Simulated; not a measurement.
**NaTaGeO5: field gradients at two levels of theory**

Cell: a computed structure from the Materials Project (it need not be an observed phase), atoms as given.

Space group C2/c (No. 15); a = 7.0180, b = 8.9912, c = 7.5178 Å, β = 115.36°.

```
site  Wyckoff  site symmetry       x       y       z
  Na       4e              2  0.5000  0.1759  0.2500
  Ta       4a             -1  0.0000  0.0000  0.5000
  Ge       4e              2  0.5000  0.1801  0.7500
  O7       4e              2  0.5000  0.5634  0.7500
  O9       8f              1  0.4108  0.7082  0.3936
 O13       8f              1  0.3026  0.0572  0.5950
```

One atom of each set is listed; the run and its k-mesh use a cell of 16 atoms with edges of 5.70, 5.70, 7.52 Å.

First run. Level of theory: DFT, PBE, plane waves and PAW, scalar-relativistic, 420 eV cutoff, Γ-centred 5×5×4 k-points, Fermi–Dirac smearing 0.02 eV.

```json
{"site": "Na", "V_zz (10²¹ V/m²)": "1.08", "η": "0.82"}
{"site": "Ta", "V_zz (10²¹ V/m²)": "-19.03", "η": "0.70"}
{"site": "Ge", "V_zz (10²¹ V/m²)": "-1.85", "η": "0.59"}
{"site": "O7", "V_zz (10²¹ V/m²)": "-1.26", "η": "0.78"}
{"site": "O9", "V_zz (10²¹ V/m²)": "9.55", "η": "0.11"}
{"site": "O13", "V_zz (10²¹ V/m²)": "9.43", "η": "0.14"}
```

Second run. The same atoms and settings, except that the functional is r2SCAN and the cutoff is 500 eV.

Task: Given the first result, estimate the second.

Result: 

| site | V_zz | η | change of V_zz |
| --- | --- | --- | --- |
| Na | 1.13 | 0.82 | +0.05 |
| Ta | -18.79 | 0.69 | +0.24 |
| Ge | -1.91 | 0.56 | -0.06 |
| O7 | -1.37 | 1.00 | -0.11 |
| O9 | 9.54 | 0.12 | -0.01 |
| O13 | 9.41 | 0.14 | -0.02 |

The largest change of V_zz is on Ta, from -19.03 to -18.79. In per cent, |V_zz| changes by +5 on Na, -1 on Ta, +3 on Ge, 0 to +9 on O (all sites that start above 0.5). Where |V_zz| stays above 0.1, η moves most on O7, from 0.78 to 1.00.

Without spin–orbit coupling the gradients at and beside Ta can be off by some per cent, at some sites by more. With these PAW files V_zz is typically within 2 to 3 % of all-electron values, but misses above 10 % occur on Ta.
For the second run: At this cell the r2SCAN pressure is -6 GPa, so with r2SCAN the cell would shrink if it were relaxed. The entry's cell may itself be off. The largest force is 0.3 eV/Å, so the atoms aren't at the calculated equilibrium and relaxing them would move these values.

Run times: of two timed runs behind this (inputs of 16 atoms), the shorter took 28 s of wall time and the longer 54 s, on one thread of Intel Xeon 6975P-C (Granite Rapids). Launch command: `dft run input.yaml --threads 1 --pin off --max-ram 3072MiB --backend cpu --events-out ev --progress --plain --runs-dir out`. The hosts were shared, and the program was a development build.
